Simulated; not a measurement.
**NaBF₄: Na-23 NMR of the central transition**

Cell: a COD entry, atoms as given.

Space group Cmcm (No. 63); a = 6.8368, b = 6.2619, c = 6.7916 Å.

| site | Wyckoff | site symmetry | x | y | z |
| --- | --- | --- | --- | --- | --- |
| Na | 4c | m2m | 0.5000 | 0.1552 | 0.2500 |
| B | 4c | m2m | 0.5000 | 0.6608 | 0.2500 |
| F5 | 8f | m.. | 0.5000 | 0.7920 | 0.0846 |
| F9 | 8g | ..m | 0.1644 | 0.0312 | 0.2500 |

One atom of each set is listed; the run and its k-mesh use a cell of 12 atoms with edges of 4.64, 4.64, 6.79 Å.

The numbers come from a DFT calculation (PBE, plane waves and PAW, scalar-relativistic, 420 eV cutoff, Γ-centred 5×5×3 k-points, Fermi–Dirac smearing 0.02 eV).

Na-23 has I = 3/2 and Q = 104.0 mb (Pyykkö 2018); at 11.7 T its Larmor frequency is ν₀ = 131.8 MHz. Only the quadrupole interaction is simulated: positions count from each site's isotropic chemical shift, and J coupling is left out, as are shift anisotropy and dipolar coupling, which fast spinning averages.

Task: Simulate the second-order pattern (fast magic-angle spinning, Gaussian broadening 0.02 kHz) of site Na (8 F at 2.30–2.61 Å).

Result: The calculation gives C_Q = -1.29 MHz and η = 0.26, so ν_Q = 0.646 MHz and the centre of gravity lies at -2.46 ppm (-0.324 kHz).

```json
{"offset (kHz)": "-0.8377", "height": "0"}
{"offset (kHz)": "-0.8112", "height": "1"}
{"offset (kHz)": "-0.7848", "height": "7"}
{"offset (kHz)": "-0.7583", "height": "7"}
{"offset (kHz)": "-0.7318", "height": "8"}
{"offset (kHz)": "-0.7053", "height": "8"}
{"offset (kHz)": "-0.6788", "height": "8"}
{"offset (kHz)": "-0.6524", "height": "8"}
{"offset (kHz)": "-0.6259", "height": "9"}
{"offset (kHz)": "-0.5994", "height": "9"}
{"offset (kHz)": "-0.5729", "height": "14"}
{"offset (kHz)": "-0.5465", "height": "37"}
{"offset (kHz)": "-0.5200", "height": "45"}
{"offset (kHz)": "-0.4935", "height": "55"}
{"offset (kHz)": "-0.4670", "height": "86"}
{"offset (kHz)": "-0.4405", "height": "80"}
{"offset (kHz)": "-0.4141", "height": "63"}
{"offset (kHz)": "-0.3876", "height": "58"}
{"offset (kHz)": "-0.3611", "height": "55"}
{"offset (kHz)": "-0.3346", "height": "55"}
{"offset (kHz)": "-0.3082", "height": "55"}
{"offset (kHz)": "-0.2817", "height": "57"}
{"offset (kHz)": "-0.2552", "height": "60"}
{"offset (kHz)": "-0.2287", "height": "66"}
{"offset (kHz)": "-0.2023", "height": "81"}
{"offset (kHz)": "-0.1758", "height": "100"}
{"offset (kHz)": "-0.1493", "height": "75"}
{"offset (kHz)": "-0.1228", "height": "63"}
{"offset (kHz)": "-0.0963", "height": "56"}
{"offset (kHz)": "-0.0699", "height": "38"}
{"offset (kHz)": "-0.0434", "height": "3"}
{"offset (kHz)": "-0.0169", "height": "0"}
```

The calculated pressure of 5 GPa (PBE) comes largely from the unrelaxed atoms: it is 1.5 GPa once they are relaxed in the same cell. The largest force is 1.0 eV/Å, so the atoms aren't at the calculated equilibrium and relaxing them would move these values.

Hardware: 1 thread of Arm Neoverse V1 (aarch64; 8 cores open to the job, memory cap 2.5 GiB, no GPU), a shared host with a load of 1.3 a core. Wall time 12 s, CPU time 12 s, peak memory 0.43 GiB.
